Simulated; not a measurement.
This is a band-structure calculation with the program on ZrS₃ (P2_1/m) from a database of computed structures; the level of theory is PBE. The cell was relaxed beforehand with r2SCAN+rVV10.

input.yaml:
```yaml
crystal:
  lattice:
    - [5.151866962, 0.0, 0.0059364137]
    - [0.0, 3.6378872123, 0.0]
    - [-1.1712166314, 0.0, 8.9329232665]
  atoms:
    - { symbol: Zr, position: [0.2847266681, 0.75, 0.6545999586] }
    - { symbol: Zr, position: [0.7152733319, 0.25, 0.3454000414] }
    - { symbol: S, position: [0.8736667787, 0.75, 0.1683995212] }
    - { symbol: S, position: [0.1263332213, 0.25, 0.8316004788] }
    - { symbol: S, position: [0.2374318251, 0.25, 0.4455089382] }
    - { symbol: S, position: [0.7625681749, 0.75, 0.5544910618] }
    - { symbol: S, position: [0.5271957257, 0.25, 0.8283992555] }
    - { symbol: S, position: [0.4728042743, 0.75, 0.1716007445] }
kpoints:
  mp_grid: { grid: [6, 8, 4] }
  band_path:
    path:
      - [0.0, 0.0, 0.0]
      - [-1.039884188528e-34, 0.5, -3.208939716443e-18]
      - [8.871662135153e-21, 0.5, 0.5]
      - [7.789411615997e-20, 3.965662052159e-35, 0.5]
      - [0.0, 0.0, 0.0]
      - [-0.5, 1.480516020837e-18, 0.5]
      - [-0.5, 0.5, 0.5]
      - [-1.039884188528e-34, 0.5, -3.208939716443e-18]
      - [-0.5, 0.5, 6.649766268845e-17]
      - [-0.5, 1.480516020837e-18, 6.649766268845e-17]
      - [0.0, 0.0, 0.0]
    npoints: 10
hamiltonian:
  xc: pbe
scf:
  occupations: { method: fermi_dirac, width: 0.02 }
  n_extra_bands: 6
output:
  forces: true
  stress: true
  eigenvalues: true
  write_density: true
  write_potential: true
  elf: true
  volumetric_format: npy
```

Command: `dft run input.yaml --threads 2 --pin off --max-ram 29491MiB --backend cpu --events-out ev --progress --plain --runs-dir out`.

Problem. It took 16 s on 2 threads of AMD EPYC 7R13 Processor (Zen 3) (shared host). What peak of host memory did it reach?

Solution. About 0.84 GiB.

Output, abridged:
```
scf.n_extra_bands = 6 over 30 filled bands (N_el = 60.0): the run solves 36 bands
Functional definition: PBE
Crystal: 8 atoms, lattice volume = 167.445 Å³
Basis set: ecut = 420 eV, 3281 PW (Γ)
Symmetry: 4 space group operations
Space group: P21/m (ITA 11)
k-points: 70 of 192
preconditioner: auto → Resta (q_TF=auto, 2.299 Å⁻¹)  ε∞=6.5  [insulator: Δε(μ)=1.120 eV  σ=0.020 eV  ℏωp=19.0 eV]
SCF 1 converged in 7 iterations: F = -13789.835229 eV  dr2 = 5.16e-8
Free energy (F): -13789.835229 eV
Fermi energy:    7.942222 eV
--- Forces (eV/Å), atoms counted from 1 ---
  atom   1  Zr    -0.00236      0.00000    -0.02583
  atom   2  Zr      0.00236      0.00000      0.02583
  atom   3  S       0.20462      0.00000      0.02849
  atom   4  S     -0.20462      0.00000    -0.02849
  atom   5  S       0.00279      0.00000    -0.04391
  atom   6  S     -0.00279      0.00000      0.04391
  atom   7  S       0.20026      0.00000    -0.03159
  atom   8  S     -0.20026      0.00000      0.03159
--- Stress (GPa, compression-positive) ---
        1.925675       0.000000       0.033585
        0.000000       1.262558       0.000000
        0.033585       0.000000       1.725120
  P = ⅓ Tr σ = 1.6378 GPa (16.378 kbar)
```

Levels along the path, in eV from the valence top (v1 is the last filled band, c1 the first empty one):
```tsv
point	distance (1/Å)	v3	v2	v1	c1	c2
Γ	0.00	-0.35	-0.11	-0.05	1.18	1.60
·	0.43	-0.96	-0.62	-0.56	2.35	2.61
Z	0.86	-1.55	-0.79	-0.79	3.29	3.29
·	1.04	-1.61	-0.78	-0.78	3.30	3.30
D	1.22	-1.67	-0.78	-0.78	3.31	3.31
·	1.65	-0.93	-0.59	-0.58	2.25	2.66
B	2.08	-0.32	-0.18	-0.09	1.11	1.68
·	2.25	-0.34	-0.15	-0.08	1.14	1.65
Γ	2.43	-0.35	-0.11	-0.05	1.18	1.60
·	2.76	-0.37	-0.25	-0.03	1.37	1.63
A	3.10	-0.43	-0.28	-0.25	1.45	1.57
·	3.53	-0.89	-0.76	-0.59	1.67	1.86
E	3.96	-1.47	-0.99	-0.99	1.88	1.88
·	4.30	-1.31	-0.91	-0.91	2.99	2.99
Z	4.63	-1.55	-0.79	-0.79	3.29	3.29
·	4.94	-1.29	-0.84	-0.84	2.85	2.85
C₂	5.24	-1.52	-0.87	-0.87	1.86	1.86
·	5.68	-1.02	-0.83	-0.65	1.65	1.86
Y₂	6.11	-0.23	-0.15	-0.11	1.41	1.58
·	6.42	-0.32	-0.14	-0.01	1.38	1.61
Γ	6.72	-0.35	-0.11	-0.05	1.18	1.60
```

Planar averages along the third cell vector, from rho_z.tsv and v_z.tsv (valence density with its augmentation; electrostatic potential energy of an electron, of which only differences have a meaning):

| z (Å) | ρ (e/Å³) | v_es (eV) |
| --- | --- | --- |
| 0.00 | 0.044 | 12.61 |
| 0.28 | 0.063 | 12.28 |
| 0.56 | 0.128 | 11.00 |
| 0.84 | 0.247 | 7.61 |
| 1.13 | 0.357 | 3.11 |
| 1.41 | 0.388 | 0.93 |
| 1.69 | 0.400 | 0.51 |
| 1.97 | 0.396 | 1.79 |
| 2.25 | 0.349 | 4.46 |
| 2.53 | 0.381 | 4.31 |
| 2.82 | 0.483 | 2.05 |
| 3.10 | 0.538 | 0.35 |
| 3.38 | 0.562 | -0.29 |
| 3.66 | 0.477 | 0.60 |
| 3.94 | 0.372 | 2.59 |
| 4.22 | 0.371 | 3.29 |
| 4.65 | 0.389 | 3.08 |
| 4.93 | 0.360 | 3.17 |
| 5.21 | 0.415 | 1.63 |
| 5.49 | 0.534 | -0.10 |
| 5.77 | 0.558 | -0.08 |
| 6.05 | 0.516 | 1.05 |
| 6.33 | 0.434 | 3.22 |
| 6.62 | 0.349 | 4.88 |
| 6.90 | 0.372 | 3.18 |
| 7.18 | 0.406 | 0.87 |
| 7.46 | 0.392 | 0.55 |
| 7.74 | 0.381 | 1.72 |
| 8.02 | 0.310 | 5.20 |
| 8.31 | 0.182 | 9.66 |
| 8.59 | 0.088 | 11.80 |
| 8.87 | 0.049 | 12.53 |

PBE gives an indirect gap of 1.11 eV, from Y₂–Γ (0.60 of the way from Y₂) to B; the least direct gap is 1.20 eV at B. With the atoms held, the mean pressure is +1.64 GPa (compression positive). The largest force is 0.21 eV/Å.

(Simulation; spin polarisation is off.)
